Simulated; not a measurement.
Zr2CN, 4 atoms in the cell. Symmetry: R-3m, No. 166, trigonal system. Conventional cell: a = 3.290 Å, b = 3.290 Å, c = 16.118 Å, α = 90.00°, β = 90.00°, γ = 120.00°. Zr (site symmetry 3m) is surrounded by 3 C at 2.32 Å and 3 N at 2.34 Å. N (site symmetry -3m) is surrounded by 6 Zr at 2.34 Å. C (site symmetry -3m) is surrounded by 6 Zr at 2.32 Å. The cell comes from a database or a generator and needn't be the stable form of this composition.

| Property | Result |
| --- | --- |
| Program | unnamed code |
| Task | single point |
| Functional | PBE0 |
| Potentials or basis | built-in PAW |
| Cutoff | 420 eV (not typed: the program's choice for these potentials) |
| k mesh | 6 × 6 × 6 |
| Occupations | fermi-dirac, width 0.05 eV |
| Spin | no spin polarisation |

Hardware: 1 × NVIDIA H100 80GB HBM3 with 2 threads of AMD EPYC 7R13 Processor (Zen 3), on a shared host.

Q: Estimate the wall time of this run.

A: Run time: 33 s on 1 × NVIDIA H100 80GB HBM3 with 2 threads of AMD EPYC 7R13 Processor (Zen 3), with other jobs on the host, peak memory 3.3 GiB. Counts: scf iterations 34, plane waves 1007, k points 32, bands 21.
